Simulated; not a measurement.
Debugging a convergence test of the plane-wave cutoff of CuI, space group P-3m1 (unnamed code's Python interface).

Script `ecut_cui.py`:
```python
import logging
import sys

import dft as az

logging.basicConfig(stream=sys.stdout, format="[%(levelname)s] %(message)s")
log = logging.getLogger("dft_job")
log.setLevel(logging.INFO)


def main() -> None:
    cui = (
        az.Lattice.from_parameters(4.128618, 4.128618, 7.478106, alpha=90, beta=90, gamma=120)
        .space_group(164)
        .atom("Cu", (2 / 3, 1 / 3, 0.589952))
        .atom("I", (1 / 3, 2 / 3, 0.754748))
    )

    base = (
        cui.calculation()
        .occupations("fixed")
        .functional(az.Functional.LDA)
        .kpoints(4, 4)
        .stress()
    )

    rows = []
    for value in [250, 325, 400, 475, 550]:
        report = base.basis(value).run(threads=1).report
        rows.append((value, report["free_energy_ev"] / len(report["lattice"]["sites"]), report["n_iterations"], sum(report["stress_gpa"][i][i] for i in range(3)) / 3, report["n_pw"]))

    log.info(" cutoff (eV)   F/atom (eV)    iterations       P (GPa)   plane waves")
    for row in rows:
        log.info(f"{str(row[0]):>12s}  {row[1]:12.5f}  {row[2]:12d}  {row[3]:12.3f}  {row[4]:12d}")

    for row in rows[:-1]:
        shift = 1000 * (row[1] - rows[-1][1])
        log.info(f"{row[0]}: {shift:+.2f} meV/atom" + ("  (within 1 meV)" if abs(shift) < 1 else ""))


if __name__ == "__main__":
    main()
```

```console
$ python ecut_cui.py
Traceback (most recent call last):
  File "ecut_cui.py", line 42, in <module>
    main()
    ~~~~^^
  File "ecut_cui.py", line 23, in main
    .kpoints(4, 4)
     ~~~~~~~^^^^^^
  ...
dft.errors.InputError: .kpoints: what is read by position is the divisions, one whole number for all three axes or three, or the one word "gamma", got (4, 4). The rest is named: spacing=, density=, length=, shift= (mesh steps: half a step is 0.5), center=, and points= for k-points listed one by one  [kpoints.mp_grid.grid]
```
(Library frames cut from the traceback.)

What is wrong, and how is it mended?

The fault: the mesh has two divisions, not one or three. The change:

```diff
--- before
+++ after
@@ -22,3 +22,3 @@
         .functional(az.Functional.LDA)
-        .kpoints(4, 4)
+        .kpoints(6, 6, 4)
         .stress()
```

The mended script runs so:

```console
$ python ecut_cui.py
DeckWarning: basis.ecutwfc = 250 eV is below the records' recommended 420 eV, and the density's cutoff is lower with it unless basis.ecutrho_ratio is high enough to keep the records' density cutoff: compare with a run at a higher cutoff
DeckWarning: basis.ecutwfc = 325 eV is below the records' recommended 420 eV, and the density's cutoff is lower with it unless basis.ecutrho_ratio is high enough to keep the records' density cutoff: compare with a run at a higher cutoff
DeckWarning: basis.ecutwfc = 400 eV is below the records' recommended 420 eV, and the density's cutoff is lower with it unless basis.ecutrho_ratio is high enough to keep the records' density cutoff: compare with a run at a higher cutoff
[INFO]  cutoff (eV)   F/atom (eV)    iterations       P (GPa)   plane waves
[INFO]          250   -6954.21908             9        -2.971          1015
[INFO]          325   -6955.83427             8        -3.528          1461
[INFO]          400   -6955.87399             8        -3.608          2017
[INFO]          475   -6955.87596             8        -3.610          2625
[INFO]          550   -6955.87641             8        -3.611          3251
[INFO] 250: +1657.34 meV/atom
[INFO] 325: +42.14 meV/atom
[INFO] 400: +2.42 meV/atom
[INFO] 475: +0.45 meV/atom  (within 1 meV)
```
(Warnings from the package without file and line.)

Caveats:
- Pressure is positive in compression.
- Without a Hubbard U or exact exchange, semilocal functionals often make such 3d compounds metallic or too weakly gapped.
- The structure comes from a database of computed cells and needn't be a stable or known phase.
- Shifts are counted from the last row, which is itself no proven limit.
- Wall time of the script: 33 s on 1 thread of Intel(R) Xeon(R) Processor @ 2.30GHz, with other jobs on the host, peak memory 0.62 GiB.
